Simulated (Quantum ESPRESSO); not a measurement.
# HfB: single point with PBE0

HfB:

```xyz
2
Lattice="0.0000 2.3100 2.3100 2.3100 0.0000 2.3100 2.3100 2.3100 0.0000" Properties=species:S:1:pos:R:3 pbc="T T T"
Hf    2.3100    2.3100    2.3100
B     0.0000    0.0000    0.0000
```

| Property | Result |
| --- | --- |
| Program | Quantum ESPRESSO 7.5 |
| Task | single point |
| Functional | PBE0 |
| Potentials or basis | SG15 PBE 1.2 |
| Cutoff | 952 eV |
| Density cutoff | 3810 eV |
| k mesh | 6 × 6 × 6 |
| Occupations | fermi-dirac, width 0.05 eV |
| Spin | no spin polarisation |

| Property | Result |
| --- | --- |
| Band gap on the k mesh | none (metal or under the smearing width) |

Levels at points of the mesh, in eV from the Fermi level:
| k point | band 13 | band 14 | band 15 | band 16 | band 17 | band 18 |
| --- | --- | --- | --- | --- | --- | --- |
| (0.00, 0.00, 0.00) | 3.30 | 3.30 | 3.30 | 5.15 | 5.15 | 5.58 |
| (0.00, 0.00, -0.50) | -4.79 | -1.80 | -1.80 | 7.74 | 7.74 | 9.06 |
| (0.00, -0.50, -0.50) | -1.30 | -1.30 | 3.63 | 3.63 | 7.24 | 9.10 |

It took 18 min on 4 MPI ranks on Arm Neoverse N1, on a shared host, peak memory 3.9 GiB a rank.

Caveat: the k mesh is coarse (spacing up to 0.39 Å⁻¹), so the values aren't converged, least of all with exact exchange. The run has no spin-orbit coupling, so splittings on Hf are missing.
